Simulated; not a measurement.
CsHgBr3: single run

Run with:

```bash
dft run input.yaml --threads 1 --pin off --max-ram 2560MiB --backend cpu --events-out ev --progress --plain --runs-dir out
```

Input:

```yaml
crystal:
  lattice:
    - [5.759622, 0.0, 0.0]
    - [0.0, 5.759622, 0.0]
    - [0.0, 0.0, 5.759622]
  atoms:
    - { symbol: Cs, position: [0.0, 0.0, 0.0] }
    - { symbol: Hg, position: [0.5, 0.5, 0.5] }
    - { symbol: Br, position: [0.0, 0.5, 0.5] }
    - { symbol: Br, position: [0.5, 0.0, 0.5] }
    - { symbol: Br, position: [0.5, 0.5, 0.0] }
  symmetry: { tolerance: 0.0003 }
kpoints:
  mp_grid: { grid: [3, 3, 3], shift: [0, 0, 0] }
magnetization:
  spin_polarized: false
scf:
  occupations: { method: fermi_dirac, width: 0.0689 }
hamiltonian:
  pseudopotentials: { kind: paw }
  xc: pbe
basis:
  ecutwfc: "500 eV"
  xc_grid: 3
output:
  forces: true
  stress: true
  eigenvalues: true
```

Origin of the cell: a database entry, scaled a little.

Output (shortened):

```
Pseudopotentials: kind: paw
Pseudopotential: Cs, paw, valence charge 9, recommended cutoff 420 eV (normal), Cs.paw
Pseudopotential: Hg, paw, valence charge 20, recommended cutoff 420 eV (normal), Hg.paw
Pseudopotential: Br, paw, valence charge 7, recommended cutoff 420 eV (normal), Br.paw
Functional definition: PBE
  exchange = pbe_x(kappa = kappa, mu = beta*pi^2/3)
  correlation = pbe_c(beta = beta)
Crystal: 5 atoms, lattice volume = 191.065 Å³
Basis set: ecut = 500 eV, 4945 PW (Γ), exchange–correlation on 135×135×135 points (27 copies of the dense FFT grid, shifted against one another)
Bands: 30, of which v1, the nominal top of the filled ones, is band 25 counted from 1 (24 counted from 0)
Symmetry: 48 space group operations
Space group: Pm-3m (ITA 221), of the structure as read, at distance tolerance 1.7e-3 Å
[… 7 lines left out …]
Initial density: superposition of atomic densities (neutral atoms: chi_scale 0, normalization atom), corrected by the library's trained network
Functional: x = pbe(κ = 0.804, μ = 0.219515), c = pbe(β = 0.066725)
SCF iter   1: F=—  HF=-27838.761854 eV  Δρ=6.94e-4  dr2=9.55e-4
SCF iter   2: F=—  HF=-27838.764502 eV  Δρ=2.33e-4  dr2=1.70e-4
SCF iter   3: F=—  HF=-27838.764540 eV  Δρ=1.36e-4  dr2=5.06e-5
SCF iter   4: F=—  HF=-27838.764520 eV  Δρ=2.10e-5  dr2=1.95e-6
SCF iter   5: F=—  HF=-27838.764520 eV  Δρ=8.76e-6  dr2=3.49e-7
SCF iter   6: F=-27838.764520 eV  HF=-27838.764520 eV  Δρ=3.48e-6  dr2=3.18e-8
SCF 1 converged in 6 iterations: F = -27838.764520 eV  dr2 = 3.18e-8
SCF converged after 6 iterations
Free energy (F): -27838.764520 eV
Harris-Foulkes:  -27838.764520 eV  (|F-HF|=4.69e-9)
Internal energy: -27838.741958 eV  (E = F + TS)
E sigma→0 (E₀):  -27838.753239 eV
Entropy (-TS):   -0.022562 eV (-4.512 meV/atom)
Fermi energy:    2.853222 eV
--- Per-component energies (eV) ---
  E_band       = -691.787167
  E_kinetic    = 1141.292659
  E_local      = -5404.109633  (includes V_loc(G=0)·N_el)
  E_nonlocal   = 315.073922
  E_hartree    = 2224.104895
  E_xc         = -1185.219573
  E_vxc        = -695.463394  (∫ρ·V_xc dr)
  E_paw        = -21751.557525  (= ΣΔE_a)
  E_vpaw       = -496.781267  (= ΣTr[D̂ρ^β])
  E_aug_tail   = 0.000343  (compensation charges beyond the density's cutoff)
  E_ewald      = -3178.327047
  E_smearing   = -0.022562  (= −TS)
  Σ components = -27838.764520   (vs F -27838.764520, Δ=0.00e0)
--- Forces (eV/Å), atoms counted from 1 ---
  atom   1  Cs    -0.000000     0.000000     0.000000
  atom   2  Hg     0.000000    -0.000000    -0.000000
  atom   3  Br     0.000000     0.000000    -0.000000
  atom   4  Br    -0.000000     0.000000     0.000000
  atom   5  Br    -0.000000     0.000000     0.000000
  max |Σ_I F_I| component: 0.0 eV/Å
--- Stress (GPa, compression-positive) ---
       -0.817284      -0.000000       0.000000
       -0.000000      -0.817284       0.000000
        0.000000       0.000000      -0.817284
  P = ⅓ Tr σ = -0.8173 GPa (-8.173 kbar)
```

Caveats: no spin-orbit coupling, though heavy elements are present; the k mesh is coarse if the cell is a metal.

Time: 2.9 s on 1 thread of Arm Neoverse V1 (shared host), peak memory 0.48 GiB, from the program's own first density.
